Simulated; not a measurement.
# YMoClO4: the cost of one run

Method: DFT, PBE, no spin polarisation, plane waves, PAW.

**1. The system as given**

It takes space group C2/m (No. 12, monoclinic). The conventional cell has a = 10.234 Å, b = 7.237 Å, c = 6.844 Å, α = 90.00°, β = 107.13°, γ = 90.00°. Around Y (site symmetry m) lie 6 O at 2.29 to 2.58 Å and 2 Cl at 2.71 to 2.75 Å. Cl (site symmetry m) is surrounded by 2 Y at 2.71 to 2.75 Å. Mo (site symmetry m) is surrounded by 4 O at 1.74 to 1.79 Å. Around O (site symmetry m) lie 1 Mo at 1.74 Å and 1 Y at 2.33 Å. Around O (site symmetry m) lie 1 Mo at 1.75 Å and 1 Y at 2.32 Å. O (site symmetry 1) has 1 Mo at 1.79 Å and 2 Y at 2.29 to 2.58 Å as nearest neighbours.

As a file:

```xyz
14
Lattice="5.1168 3.6187 0.0000 5.1168 -3.6187 0.0000 2.0158 0.0000 -6.5404" Properties=species:S:1:pos:R:3 pbc="T T T"
Y     4.0555    0.0000   -5.8185
Y     8.1939    0.0000   -0.7219
Cl    0.5795    0.0000   -1.5552
Cl   11.6699    0.0000   -4.9852
Mo    4.2590    0.0000   -1.7607
Mo    7.9904    0.0000   -4.7797
O     4.1031    0.0000   -3.4913
O     8.1463    0.0000   -3.0491
O     6.2967    0.0000   -5.2127
O     5.9527    0.0000   -1.3277
O     8.8570   -1.3686   -5.5384
O     3.3924   -1.3686   -1.0020
O     3.3924    1.3686   -1.0020
O     8.8570    1.3686   -5.5384
```

Its first density is an earlier solution for the same cell, read from a checkpoint.

**2. The run**

input.yaml

```yaml
crystal:
  lattice:
    - [5.116775, 3.618679, 0.0]
    - [5.116775, -3.618679, 0.0]
    - [2.015839, 0.0, -6.540385]
  atoms:
    - { symbol: "Y", position: [0.22105, 0.22105, 0.88962] }
    - { symbol: "Y", position: [0.77895, 0.77895, 0.11038] }
    - { symbol: Cl, position: [0.00979, 0.00979, 0.23778] }
    - { symbol: Cl, position: [0.99021, 0.99021, 0.76222] }
    - { symbol: Mo, position: [0.36315, 0.36315, 0.2692] }
    - { symbol: Mo, position: [0.63685, 0.63685, 0.7308] }
    - { symbol: O, position: [0.2958, 0.2958, 0.5338] }
    - { symbol: O, position: [0.7042, 0.7042, 0.4662] }
    - { symbol: O, position: [0.4583, 0.4583, 0.797] }
    - { symbol: O, position: [0.5417, 0.5417, 0.203] }
    - { symbol: O, position: [0.50958, 0.88778, 0.8468] }
    - { symbol: O, position: [0.11222, 0.49042, 0.1532] }
    - { symbol: O, position: [0.49042, 0.11222, 0.1532] }
    - { symbol: O, position: [0.88778, 0.50958, 0.8468] }
  symmetry: { tolerance: 0.0003 }
kpoints:
  mp_grid: { grid: [5, 5, 4], shift: [0, 0, 0] }
  band_path:
    path:
      - [0.0, 0.0, 0.0]
      - [0.38691783, -0.38691783, 0.0]
      - [-0.38691783, -0.61308217, 0.0]
      - [-0.5, -0.5, 0.0]
      - [0.0, 0.0, 0.0]
      - [-0.5, -0.5, -0.5]
      - [-0.32661703, -0.67338297, -0.5]
      - [0.32661703, -0.32661703, -0.5]
      - [0.0, 0.0, -0.5]
      - [0.0, 0.0, 0.0]
      - [0.0, -0.5, -0.5]
    npoints: 7
magnetization:
  spin_polarized: false
scf:
  occupations: { method: fermi_dirac }
  lower_state_search: "off"
  max_iter: 200
hamiltonian:
  pseudopotentials: { kind: paw }
  xc: pbe
basis:
  ecutwfc: 420
  fft_grid_basis: typed
output:
  forces: true
  stress: true
  eigenvalues: true
  populations: true
  elf: true
  write_potential: true
  volumetric_format: npy
  dos:
    e_range: [-12, 8]
    de: 0.05
    projected: { site_lists: { Cl: [Cl], Mo: [Mo], O: [O], "Y": ["Y"] } }
checkpoint:
  read: saved_state
```

Command:

```
dft run input.yaml --threads 1 --pin off --max-ram 2560MiB --backend cpu --events-out ev --progress --plain --runs-dir out
```

**Question.** How long does this run take on 1 thread of AMD EPYC 7R13 (Zen 3), shared host, and how much memory does it need?

About 54 s, with a peak of 1 GiB.
